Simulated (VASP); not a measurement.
A run of VASP 6.6.1 is set up as follows.

Contents of INCAR:

```
SYSTEM = CsH
  PREC = Accurate
  ENCUT = 520
  EDIFF = 1E-6
  ISMEAR = -1
  SIGMA = 0.02
  LREAL = .False.
  LASPH = .True.
  NELM = 100
  ALGO = Normal
  ISIF = 2
  LWAVE = .False.
  LCHARG = .True.
  GGA = PE
  LELF = .True.
  LVHAR = .True.
  NBANDS = 12
```

The input KPOINTS:

```
Automatic mesh
0
Gamma
  8 8 8
  0 0 0
```

File POSCAR:

```
CsH
1.0
    0.0000000000      3.2505256779      3.2505256779
    3.2505256779      0.0000000000      3.2505256779
    3.2505256779      3.2505256779      0.0000000000
Cs H
1 1
Direct
    0.0000000000      0.0000000000      0.0000000000
    0.5000000000      0.5000000000      0.5000000000
```

Potentials or basis: VASP PAW PBE potentials, release 64 (Cs_sv, H).

Run with:

```sh
$ cat potpaw_PBE.64/Cs_sv/POTCAR potpaw_PBE.64/H/POTCAR > POTCAR
$ mpirun -np 1 vasp_std > vasp.out
```

**Question.** Estimate the band gap on the k mesh.

**Answer.** 2.37 eV, direct.

**Question.** What does it give for the pressure?

**Answer.** -0.3 GPa.

Caveat: spin-orbit coupling is left out, which moves the levels of the heavy elements. A k mesh can miss the band edges.

The PBE single point behind this (2 atoms in its input) took 24 s of wall time on one MPI rank of Intel Xeon Platinum 8259CL (Skylake/Cascade Lake). The host was shared with other jobs, which can slow a run.
